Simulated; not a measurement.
# Ba2MgB6O12: a single-point run

The task is a single point on Ba2MgB6O12 that gives the gradients at the nuclei.

Computed with an electronic-structure code (DFT, PBE, plane-wave PAW, default files, scalar-relativistic, unless a step's input says otherwise).

## Step 1: The system as given

The structure is trigonal, space group R-3 (No. 148). Conventional cell: a = 7.149 Å, b = 7.149 Å, c = 17.063 Å, α = 90.00°, β = 90.00°, γ = 120.00°. Ba (site symmetry 3) is surrounded by 9 O at 2.78 to 2.94 Å. Around Mg (site symmetry -3) lie 6 O at 2.15 Å. B (site symmetry 1) is surrounded by 3 O at 1.33 to 1.42 Å. O (site symmetry 1) is surrounded by 1 B at 1.33 Å. O (site symmetry 1) has 2 B at 1.41 to 1.42 Å as nearest neighbours.

As a file:

```xyz
21
Lattice="3.5747 2.0639 5.6875 -3.5747 2.0639 5.6875 0.0000 -4.1277 5.6875" Properties=species:S:1:pos:R:3 pbc="T T T"
Ba    0.0000    0.0000   13.4957
Ba    0.0000    0.0000    3.5668
Mg    0.0000    0.0000    0.0000
B     1.0025    1.0361    7.0219
B     0.3961   -1.3862    7.0219
B    -1.3985    0.3501    7.0219
B    -1.0025   -1.0361   10.0407
B    -0.3961    1.3862   10.0407
B     1.3985   -0.3501   10.0407
O    -2.6977    0.6318    7.0378
O     1.8960    2.0204    7.0378
O     0.8017   -2.6522    7.0378
O     2.6977   -0.6318   10.0247
O    -1.8960   -2.0204   10.0247
O    -0.8017    2.6522   10.0247
O    -0.3837    1.3320    7.0234
O     1.3454   -0.3337    7.0234
O    -0.9617   -0.9983    7.0234
O     0.3837   -1.3320   10.0391
O    -1.3454    0.3337   10.0391
O     0.9617    0.9983   10.0391
```

## Step 2: Running it

File input.yaml:

```yaml
crystal:
  lattice:
    - [3.5747209471, 2.0638661011, 5.6875153717]
    - [-3.5747209471, 2.0638661011, 5.6875153717]
    - [0.0, -4.1277322022, 5.6875153717]
  atoms:
    - { symbol: Ba, position: [0.790957, 0.790957, 0.790957] }
    - { symbol: Ba, position: [0.209043, 0.209043, 0.209043] }
    - { symbol: Mg, position: [0.0, 0.0, 0.0] }
    - { symbol: B, position: [0.635424, 0.354991, 0.244198] }
    - { symbol: B, position: [0.354991, 0.244198, 0.635424] }
    - { symbol: B, position: [0.244198, 0.635424, 0.354991] }
    - { symbol: B, position: [0.364576, 0.645009, 0.755802] }
    - { symbol: B, position: [0.645009, 0.755802, 0.364576] }
    - { symbol: B, position: [0.755802, 0.364576, 0.645009] }
    - { symbol: O, position: [0.086159, 0.840818, 0.310436] }
    - { symbol: O, position: [0.840818, 0.310436, 0.086159] }
    - { symbol: O, position: [0.310436, 0.086159, 0.840818] }
    - { symbol: O, position: [0.913841, 0.159182, 0.689564] }
    - { symbol: O, position: [0.159182, 0.689564, 0.913841] }
    - { symbol: O, position: [0.689564, 0.913841, 0.159182] }
    - { symbol: O, position: [0.465523, 0.572864, 0.1965] }
    - { symbol: O, position: [0.572864, 0.1965, 0.465523] }
    - { symbol: O, position: [0.1965, 0.465523, 0.572864] }
    - { symbol: O, position: [0.534477, 0.427136, 0.8035] }
    - { symbol: O, position: [0.427136, 0.8035, 0.534477] }
    - { symbol: O, position: [0.8035, 0.534477, 0.427136] }
kpoints:
  mp_grid: { grid: [4, 4, 4] }
scf:
  occupations: { method: fermi_dirac, width: 0.02 }
  mixing: { algorithm: broyden, beta: 1.0, ndim: 1, preconditioner: none }
  max_iter: 60
hamiltonian:
  xc: pbe
  pseudopotentials: { kind: paw }
output:
  forces: true
  stress: true
  populations: true
  efg:
    quadrupole_moments_barn: { Ba: 0.236, Mg: 0.1994, B: 0.04059, O: -0.02558 }
    contact_densities: true
```

The run is started by

```bash
$ dft run input.yaml --threads 1 --pin off --max-ram 2560MiB --backend cpu --events-out ev --progress --plain --runs-dir out
```

**Question.** How will this run end, and is anything wrong with its input?

The run converged and reported no error, with warnings (gradients without spin orbit). Convergence says nothing about whether the input makes sense.

The suspect setting: scf.mixing.algorithm is broyden; scf.mixing.beta is 1.0; scf.mixing.ndim is 1; scf.mixing.preconditioner is none. What could go wrong: mixing too aggressive. Here it converged all the same; such a setting changes the road, not the converged state. Several mixing settings were changed at once, so this run can't tell how much each is to blame.

The test: delete scf.mixing.algorithm, scf.mixing.beta, scf.mixing.ndim and scf.mixing.preconditioner (the default then holds).

Time and hardware: of two timed runs behind this (inputs of 21 atoms), the shorter needed 35 s of wall time and the longer 2.5 min, on one thread of Arm Neoverse V1. The hosts were shared, so the times are rough. The program was a development build.
